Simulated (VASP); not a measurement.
# Al2O3 (R3m) in VASP: further runs

One crystal, Al2O3, is run at these levels: LDA; tasks: G0W0 quasiparticle levels, equation of state.

Everything below comes from runs of VASP 6.6.1. Logs are shortened: lines on timing, memory, paths and dates and some standing lists are left out, and cuts for length are marked.

### 1 The crystal as given

It takes space group R3m (No. 160, trigonal). Conventional cell: a = 3.002 Å, b = 3.002 Å, c = 17.300 Å, α = 90.00°, β = 90.00°, γ = 120.00°. Around Al (site symmetry 3m) lie 5 O at 1.73 to 1.96 Å. Al (site symmetry 3m) is surrounded by 6 O at 1.96 to 1.98 Å. O (site symmetry 3m) has 4 Al at 1.96 Å as nearest neighbours. Around O (site symmetry 3m) lie 4 Al at 1.92 to 1.98 Å. Around O (site symmetry 3m) lie 3 Al at 1.73 Å.

Measurements of this composition are mostly on another form, of space group No. 167.

### 2 G0W0 quasiparticle levels, LDA

Input file POSCAR:

```
Al2O3
1.0
    1.5008432480      0.8665122532      5.7667137800
   -1.5008432480      0.8665122532      5.7667137800
    0.0000000000     -1.7330245065      5.7667137800
Al O
2 3
Direct
    0.3067396100      0.3067396100      0.3067396100
    0.8070612800      0.8070612800      0.8070612800
    0.1934948100      0.1934948100      0.1934948100
    0.4178758700      0.4178758700      0.4178758700
    0.9718274100      0.9718274100      0.9718274100
```

Input file INCAR.step1:

```
PREC = Accurate
ENCUT = 500
EDIFF = 1E-8
ISMEAR = 0
SIGMA = 0.01
LREAL = F
LASPH = T
NELM = 100
ALGO = Normal
LWAVE = T
LCHARG = F
KPAR = 4
```

Input file INCAR.step2:

```
PREC = Accurate
ENCUT = 500
EDIFF = 1E-8
ISMEAR = 0
SIGMA = 0.01
LREAL = F
LASPH = T
NELM = 1
ALGO = Exact
LWAVE = T
LCHARG = F
NBANDS = 301
LOPTICS = T
ISTART = 1
KPAR = 4
```

Input file INCAR.step3:

```
PREC = Accurate
ENCUT = 500
EDIFF = 1E-8
ISMEAR = 0
SIGMA = 0.01
LREAL = F
LASPH = T
ALGO = EVGW0
LWAVE = F
LCHARG = F
NELMGW = 1
NBANDS = 301
ENCUTGW = 200
NOMEGA = 50
PRECFOCK = Fast
ISTART = 1
NBANDSGW = 20
KPAR = 4
```

Input file KPOINTS:

```
regular mesh
0
Gamma
  6 6 6
```

Potentials or basis: VASP PAW LDA potentials, release 64 (Al_GW, O_GW).

On the command line:

```bash
cat potpaw_LDA.64/Al_GW/POTCAR potpaw_LDA.64/O_GW/POTCAR > POTCAR
cp INCAR.step1 INCAR
mpirun -np 4 vasp_std > vasp.out
cp INCAR.step2 INCAR
mpirun -np 4 vasp_std > vasp.out
cp INCAR.step3 INCAR
mpirun -np 4 vasp_std > vasp.out
```

OUTCAR:

```text
PREC = Accurate
   ENCUT = 500
   EDIFF = 1E-8
   ISMEAR = 0
   LREAL = F
   LASPH = T
   NELMGW = 1
   ENCUTGW = 200
   PRECFOCK = Fast
   ISTART = 1

 ion  position               nearest neighbor table
   1  0.307  0.307  0.307-   5 1.73   5 1.73   5 1.73   4 1.92   3 1.96
   2  0.807  0.807  0.807-   3 1.96   3 1.96   3 1.96   4 1.98   4 1.98   4 1.98
   3  0.193  0.193  0.193-   1 1.96   2 1.96   2 1.96   2 1.96
   4  0.418  0.418  0.418-   1 1.92   2 1.98   2 1.98   2 1.98
   5  0.972  0.972  0.972-   1 1.73   1 1.73   1 1.73

  LATTYP: Found a trigonal (rhomboedric) cell.
 ALAT       =     6.0214916558
 COS(alpha) =     0.8757511181

  Lattice vectors:

 A1 = (   1.5008432480,   0.8665122532,   5.7667137800)
 A2 = (  -1.5008432480,   0.8665122532,   5.7667137800)
 A3 = (   0.0000000000,  -1.7330245065,   5.7667137800)

Analysis of symmetry for initial positions (statically):
=====================================================================
 Subroutine PRICEL returns:
 Original cell was already a primitive cell.

 Routine SETGRP: Setting up the symmetry group for a
 trigonal (rhombohedral) supercell.

 Subroutine GETGRP returns: Found  6 space group operations
 (whereof  6 operations were pure point group operations)
 out of a pool of 12 trial point group operations.

The static configuration has the point symmetry C_3v.

Analysis of symmetry for dynamics (positions and initial velocities):
=====================================================================
 Subroutine PRICEL returns:
 Original cell was already a primitive cell.

 Routine SETGRP: Setting up the symmetry group for a
 trigonal (rhombohedral) supercell.

 Subroutine GETGRP returns: Found  6 space group operations
 (whereof  6 operations were pure point group operations)
 out of a pool of 12 trial point group operations.

The dynamic configuration has the point symmetry C_3v.

 Subroutine INISYM returns: Found  6 space group operations
 (whereof  6 operations are pure point group operations),
 and found     1 'primitive' translations

----------------------------------------------------------------------------------------

                                     Primitive cell

  volume of cell :      44.9976

  direct lattice vectors                    reciprocal lattice vectors
     1.500843248  0.866512253  5.766713780     0.333146050  0.192341962  0.057802996
    -1.500843248  0.866512253  5.766713780    -0.333146050  0.192341962  0.057802996
     0.000000000 -1.733024507  5.766713780     0.000000000 -0.384683923  0.057802996

  length of vectors
     6.021491656  6.021491656  6.021491656     0.389002452  0.389002452  0.389002452

  position of ions in fractional coordinates (direct lattice)
     0.306739610  0.306739610  0.306739610
     0.807061280  0.807061280  0.807061280
     0.193494810  0.193494810  0.193494810
     0.417875870  0.417875870  0.417875870
     0.971827410  0.971827410  0.971827410

  ion indices of the primitive-cell ions
   primitive index   ion index
                 1           1
                 2           2
                 3           3
                 4           4
                 5           5

----------------------------------------------------------------------------------------

 KPOINTS: regular mesh

Automatic generation of k-mesh.
 Grid dimensions read from file:
 generate k-points for:    6    6    6

 Generating k-lattice:

  Cartesian coordinates                     Fractional coordinates (reciprocal lattice)
     0.055524342  0.032056994  0.009633833     0.166666667  0.000000000  0.000000000
    -0.055524342  0.032056994  0.009633833     0.000000000  0.166666667  0.000000000
     0.000000000 -0.064113987  0.009633833     0.000000000  0.000000000  0.166666667

  Length of vectors
     0.064833742  0.064833742  0.064833742

  Shift w.r.t. Gamma in fractional coordinates (k-lattice)
     0.000000000  0.000000000  0.000000000

 Subroutine IBZKPT returns following result:
 ===========================================

 Found     32 irreducible k-points:

 Following reciprocal coordinates:
            Coordinates               Weight
  0.000000  0.000000  0.000000      1.000000
  0.166667  0.000000 -0.000000      6.000000
  0.333333 -0.000000 -0.000000      6.000000
  0.500000 -0.000000 -0.000000      3.000000
  0.166667  0.166667 -0.000000      6.000000
  0.333333  0.166667  0.000000     12.000000
[... 16 lines left out ...]
  0.500000  0.500000  0.166667      6.000000
 -0.333333  0.500000  0.166667     12.000000
 [... further k-points ...]
   k-points           NKPTS =     32   k-points in BZ     NKDIM =    216   number of bands    NBANDS=    301
   number of dos      NEDOS =    301   number of ions     NIONS =      5
   total plane-waves  NPLWV = 110592
   dimension x,y,z NGX =    48 NGY =   48 NGZ =   48
   dimension x,y,z NGXF=    96 NGYF=   96 NGZF=   96
   ions per type =               2   3
   NGX,Y,Z   is equivalent  to a cutoff of  13.25, 13.25, 13.25 a.u.
   NGXF,Y,Z  is equivalent  to a cutoff of  26.50, 26.50, 26.50 a.u.
 SYSTEM =  unknown system
   PREC   = accura    normal or accurate (medium, high low for compatibility)
   ISTART =      1    job   : 0-new  1-cont  2-samecut
   ICHARG =      0    charge: 1-file 2-atom 10-const
   ISPIN  =      1    spin polarized calculation?
   LNONCOLLINEAR =      F non collinear calculations
   LSORBIT =      F    spin-orbit coupling
   LASPH  =      T    aspherical Exc in radial PAW
   ENCUT  =  500.0 eV  36.75 Ry    6.06 a.u.  10.98 10.98 10.98*2*pi/ulx,y,z
   NELM   =     60;   NELMIN=  2; NELMDL=  0     # of ELM steps
   EDIFF  = 0.1E-07   stopping-criterion for ELM
   LREAL  =      F    real-space projection
   EDIFFG = 0.1E-06   stopping-criterion for IOM
   NSW    =      0    number of steps for IOM
   IBRION =     -1    ionic relax: 0-MD 1-quasi-New 2-CG
   NFREE  =      0    steps in history (QN), initial steepest desc. (CG)
   ISIF   =      0    stress and relaxation
   ISYM   =      3    0-nonsym 1-usesym 2-fastsym
   POTIM  = 0.5000    time-step for ionic-motion
   TEBEG  =    0.0;   TEEND  =   0.0 temperature during run
   PSTRESS=    0.0 pullay stress
   NELECT =      24.0000    total number of electrons
   NUPDOWN=      -1.0000    fix difference up-down
   EMIN   =  10.00;   EMAX   =-10.00  energy-range for DOS
   EFERMI =   0.00;   METHOD = LEGACY
   ISMEAR =     0;   SIGMA  =   0.01  broadening in eV -4-tet -1-fermi 0-gaus
   EFERMI_NEDOS =   21; number of points for ismear=-14 and -15
   IALGO  =     38    algorithm
   IMIX   =      4    mixing-type and parameters
     AMIX     =   0.40;   BMIX     =  1.00
     AMIX_MAG =   1.60;   BMIX_MAG =  1.00
  volume/ion in A,a.u.               =       9.00        60.73
  Fermi-wavevector in a.u.,A,eV,Ry     =   1.327645  2.508886 23.982196  1.762642
  Thomas-Fermi vector in A             =   2.456942
   LORBIT       =      0    0 simple, 1 ext, 2 COOP (PROOUT), +10 PAW based schemes
   GGA     = CA    functional components
   LHFCALC =     T    Hartree Fock is set to
   PRECFOCK=fast      Normal, Fast or Accurate (Low or Medium for compatibility)
   ENCUT4O =  -1.0   cutoff for four orbital integrals eV
   NKREDX  =     1    reduce k-point grid by
   NKREDY  =     1    reduce k-point grid by
   NKREDZ  =     1    reduce k-point grid by
   AEXX    =    1.0000 exact exchange contribution
   HFSCREEN=    0.0000 screening length (either q_TF or 0.3 A-1)
   HFSCREENC=   0.0000 screening length for correlation (either q_TF or 0.3 A-1)
   ENCUTFOCK=  -1.0 apply spherical cutoff to Coloumb kernel
   IVDW    =     0    specifies the selected vdW correction
   LEPSILON=     F    determine dielectric tensor
   LRPA    =     F    only Hartree local field effects (RPA)
   LRPAFORCE           =     F    calculate RPA forces
   ENCUTGW             = 200.0    cutoff for response function in eV
   ENCUTGWSOFT         = 160.0    soft cutoff for Coulomb kernel in GW response function in eV
   ENCUTLF             =  -1.0    cutoff for local field effects
   NELMGW              =     1    number of iterations in solving QP/BSE equation
   NELMHF              =     1    number of iterations in the inner HF iteration
   NKREDLFX            =     1    NKREDLFY  =   1   NKREDLFZ  =   1
 non-spin polarized calculation
 Gauss-broadening in eV      SIGMA  =   0.01
  energy-cutoff  :      500.00
  volume of cell :       45.00
 maximum number of plane-waves:      1170
 NGX is ok and might be reduce to    48
  NGX = 24; NGY = 24; NGZ = 24
   NGX = 21   NGY = 21   NGZ = 21
 maximum number of plane-waves:       300

 QP shifts <psi_nk| G(iteration)W_0 |psi_nk>: iteration 1
 for sc-GW calculations column KS-energies equals QP-energies in previous step
 and V_xc(KS)=  KS-energies - (<T + V_ion + V_H > + <T+V_H+V_ion>^1  + <V_x>^1)

 k-point   1 :       0.0000    0.0000    0.0000
  band No.  KS-energies  QP-energies   sigma(KS)   V_xc(KS)     V^pw_x(r,r')   Z            occupation Imag(sigma)

      1     -14.4029     -16.9923     -21.4177     -17.8538     -29.9071       0.7266       2.0000       1.1746
      2     -12.5957     -15.1835     -22.1149     -18.6671     -30.4595       0.7506       2.0000       1.1322
      3     -11.4272     -13.9118     -22.3222     -18.9821     -30.6831       0.7439       2.0000       1.1009
      4       0.1487      -1.4708     -19.2394     -17.1270     -23.5795       0.7667       2.0000       0.1359
      5       0.7027      -0.9885     -19.3902     -17.1980     -23.7648       0.7715       2.0000       0.1320
      6       1.3042      -0.2631     -21.2967     -19.3146     -25.2257       0.7908       2.0000       0.0998
[... 12 lines left out ...]
     19      18.9153      20.7929      -9.1805     -11.4603      -4.2326       0.8236       0.0000      -0.1070
     20      18.9153      20.7929      -9.1805     -11.4603      -4.2326       0.8236       0.0000      -0.1070

 k-point   2 :       0.1667    0.0000   -0.0000
  band No.  KS-energies  QP-energies   sigma(KS)   V_xc(KS)     V^pw_x(r,r')   Z            occupation Imag(sigma)

      1     -14.1146     -16.7235     -21.6458     -18.0754     -30.0922       0.7307       2.0000       1.1432
      2     -12.4369     -15.0193     -22.2125     -18.7716     -30.5590       0.7505       2.0000       1.1245
      3     -11.3129     -13.8058     -22.4978     -19.1543     -30.8562       0.7456       2.0000       1.0916
      4      -0.5273      -2.1995     -19.2029     -17.0296     -23.4808       0.7694       2.0000       0.1342
      5       0.4331      -1.2409     -19.1220     -16.9475     -23.4498       0.7699       2.0000       0.1324
      6       1.1366      -0.4529     -21.0934     -19.0807     -25.0307       0.7897       2.0000       0.1007
[... 12 lines left out ...]
     19      18.5697      20.4379     -10.3864     -12.6622      -5.5261       0.8209       0.0000      -0.1028
     20      19.6160      21.5809      -9.7020     -12.1111      -4.5809       0.8156       0.0000      -0.1203

 k-point   3 :       0.3333   -0.0000   -0.0000
  band No.  KS-energies  QP-energies   sigma(KS)   V_xc(KS)     V^pw_x(r,r')   Z            occupation Imag(sigma)

      1     -13.4303     -16.0895     -22.3261     -18.7269     -30.6790       0.7388       2.0000       1.0605
      2     -12.0573     -14.6138     -22.4069     -18.9897     -30.7619       0.7481       2.0000       1.1130
      3     -11.1808     -13.6943     -22.7673     -19.4186     -31.1292       0.7506       2.0000       1.0807
      4      -1.7293      -3.4882     -18.5144     -16.2194     -22.8090       0.7664       2.0000       0.1465
      5      -0.2876      -1.9521     -18.2257     -16.0477     -22.5206       0.7642       2.0000       0.1418
      6       0.5818      -1.0418     -19.0454     -16.9481     -23.1561       0.7741       2.0000       0.1235
[... 12 lines left out ...]
     19      18.8752      20.8228     -10.9859     -13.3956      -5.9188       0.8082       0.0000      -0.1170
     20      19.9550      21.9455      -9.7241     -12.1577      -4.6019       0.8179       0.0000      -0.1176
[... 457 lines left out ...]
 k-point  23 :       0.5000    0.5000    0.1667
  band No.  KS-energies  QP-energies   sigma(KS)   V_xc(KS)     V^pw_x(r,r')   Z            occupation Imag(sigma)

      1     -13.3375     -16.0100     -22.5248     -18.9086     -30.8542       0.7390       2.0000       1.0305
      2     -12.2834     -14.8107     -21.9899     -18.5972     -30.3846       0.7449       2.0000       1.1641
      3     -11.0555     -13.5778     -22.9751     -19.6223     -31.3210       0.7523       2.0000       1.0591
      4      -1.4825      -3.2422     -18.7147     -16.4304     -22.9250       0.7704       2.0000       0.1370
      5      -0.1755      -1.8416     -18.3793     -16.2067     -22.6181       0.7669       2.0000       0.1380
      6       0.1705      -1.4645     -18.8440     -16.7118     -23.1445       0.7668       2.0000       0.1350
[... 12 lines left out ...]
     19      18.5439      20.4203     -10.9288     -13.2204      -6.1039       0.8188       0.0000      -0.0970
     20      19.6374      21.6318      -9.6923     -12.1305      -4.5620       0.8180       0.0000      -0.1196

 k-point  24 :      -0.3333    0.5000    0.1667
  band No.  KS-energies  QP-energies   sigma(KS)   V_xc(KS)     V^pw_x(r,r')   Z            occupation Imag(sigma)

      1     -12.9937     -15.7051     -22.9440     -19.3054     -31.2370       0.7452       2.0000       0.9919
      2     -11.8391     -14.3629     -22.3454     -18.9635     -30.7246       0.7463       2.0000       1.1315
      3     -11.2141     -13.7282     -22.8286     -19.4763     -31.1830       0.7500       2.0000       1.0753
      4      -1.8332      -3.6164     -18.4066     -16.0862     -22.6525       0.7685       2.0000       0.1432
      5      -0.6354      -2.3077     -18.0393     -15.8491     -22.3039       0.7635       2.0000       0.1456
      6       0.0007      -1.6806     -19.5564     -17.3984     -23.6271       0.7791       2.0000       0.1169
[... 12 lines left out ...]
     19      18.5517      20.4834     -11.3859     -13.7645      -6.4726       0.8121       0.0000      -0.1025
     20      19.8859      21.9268     -10.8078     -13.3326      -5.5873       0.8084       0.0000      -0.1279

 [... further k-points ...]
```

It took 52 min on 4 MPI ranks of Intel Xeon Platinum 8488C (Sapphire Rapids), shared host; peak memory 2.2 GiB.

Results:

```
Band gap on the k mesh, mean-field level : 4.22 eV, direct
Quasiparticle gap                        : 6.76 eV
Least direct quasiparticle gap           : 6.76 eV
```

Caveat: bands, screening cutoff and mesh are small and nothing is extrapolated, so the quasiparticle values aren't converged. A k mesh can miss the band edges.

(Continued in part 2 of 2.)
